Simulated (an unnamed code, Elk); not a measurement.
**Density of states of ZnS**

```
CELL_PARAMETERS angstrom
0.00000 2.70465 2.70465
2.70465 0.00000 2.70465
2.70465 2.70465 0.00000
ATOMIC_POSITIONS crystal
Zn 0.00000 0.00000 0.00000
S 0.75000 0.75000 0.75000
```

Conventional cell: a = 5.409 Å, b = 5.409 Å, c = 5.409 Å, α = 90.00°, β = 90.00°, γ = 90.00°. Around Zn (atom 1) lie 4 S at 2.34 Å. Around S (atom 2) lie 4 Zn at 2.34 Å.

The cell is COD entry 9000107, as deposited and not checked against the literature; nothing was relaxed.

Theory: Elk 11.2.3 with local patches, DFT, PBE, all-electron APW+lo, Dirac cores, scalar-relativistic bands.

Settings: a Γ-centred 9×9×9 k mesh, Fermi–Dirac smearing of 0.0272 eV, R·Kmax = 8 on the mean sphere radius, lmax = 10, no spin polarisation; local orbitals for empty d or f shells were added to the species files; the unnamed code's LAPW agrees with Elk's plain run of this crystal within 0.15 eV in the gap (where the two part, Elk's levels and gaps are left out).

States per eV and cell, averaged over 0.6 eV, from -12.5 to 6.9 eV, with energies (bin centres) from the valence-band top; empty bins are left out. The partial columns, the largest 4 alone, are parts inside the muffin-tin spheres by angular momentum, or the part between the spheres (interstitial), summed over atoms of an element.

```json
{"E (eV)": "-12.3", "total": "1.94", "Zn d": "0.05", "interstitial": "0.63", "S p": "0.00", "S s": "1.17"}
{"E (eV)": "-11.8", "total": "1.15", "Zn d": "0.04", "interstitial": "0.36", "S p": "0.00", "S s": "0.72"}
{"E (eV)": "-6.6", "total": "2.71", "Zn d": "2.25", "interstitial": "0.29", "S p": "0.14", "S s": "0.00"}
{"E (eV)": "-6.0", "total": "11.60", "Zn d": "10.28", "interstitial": "0.88", "S p": "0.33", "S s": "0.01"}
{"E (eV)": "-5.4", "total": "3.00", "Zn d": "2.76", "interstitial": "0.17", "S p": "0.03", "S s": "0.02"}
{"E (eV)": "-4.8", "total": "0.92", "Zn d": "0.14", "interstitial": "0.39", "S p": "0.22", "S s": "0.01"}
{"E (eV)": "-4.3", "total": "1.32", "Zn d": "0.24", "interstitial": "0.52", "S p": "0.30", "S s": "0.03"}
{"E (eV)": "-3.7", "total": "0.52", "Zn d": "0.11", "interstitial": "0.19", "S p": "0.12", "S s": "0.02"}
{"E (eV)": "-3.1", "total": "0.68", "Zn d": "0.10", "interstitial": "0.29", "S p": "0.20", "S s": "0.02"}
{"E (eV)": "-2.5", "total": "1.46", "Zn d": "0.15", "interstitial": "0.66", "S p": "0.50", "S s": "0.02"}
{"E (eV)": "-1.9", "total": "1.90", "Zn d": "0.18", "interstitial": "0.82", "S p": "0.73", "S s": "0.01"}
{"E (eV)": "-1.4", "total": "1.93", "Zn d": "0.19", "interstitial": "0.78", "S p": "0.82", "S s": "0.01"}
{"E (eV)": "-0.8", "total": "1.30", "Zn d": "0.14", "interstitial": "0.49", "S p": "0.59", "S s": "0.00"}
{"E (eV)": "-0.2", "total": "0.33", "Zn d": "0.04", "interstitial": "0.11", "S p": "0.16", "S s": "0.00"}
{"E (eV)": "2.7", "total": "0.02", "Zn d": "0.00", "interstitial": "0.01", "S p": "0.00", "S s": "0.01"}
{"E (eV)": "3.3", "total": "0.14", "Zn d": "0.00", "interstitial": "0.07", "S p": "0.02", "S s": "0.02"}
{"E (eV)": "3.8", "total": "0.84", "Zn d": "0.02", "interstitial": "0.45", "S p": "0.08", "S s": "0.08"}
{"E (eV)": "4.4", "total": "1.80", "Zn d": "0.05", "interstitial": "0.99", "S p": "0.19", "S s": "0.11"}
{"E (eV)": "5.0", "total": "1.17", "Zn d": "0.04", "interstitial": "0.64", "S p": "0.15", "S s": "0.04"}
{"E (eV)": "5.6", "total": "0.89", "Zn d": "0.02", "interstitial": "0.50", "S p": "0.13", "S s": "0.01"}
{"E (eV)": "6.2", "total": "1.63", "Zn d": "0.04", "interstitial": "0.97", "S p": "0.23", "S s": "0.02"}
{"E (eV)": "6.7", "total": "0.84", "Zn d": "0.02", "interstitial": "0.52", "S p": "0.06", "S s": "0.01"}
```

(1) Which of the resolved shells contributes most in the top eV of the valence band?

(2) Where is the centre of the filled Zn d states between -14 eV and the top of the filled states?

Answers

(1) S p, with 46 % of all states there; Zn d follows with 11 %.

(2) -5.75 eV from the valence-band top.

Wall times with 2 atoms in the input: unnamed code, 17 s on one thread (processor not recorded). The times give a sense of scale. Some hosts were shared, so the times are rough. The unnamed code was a development build.
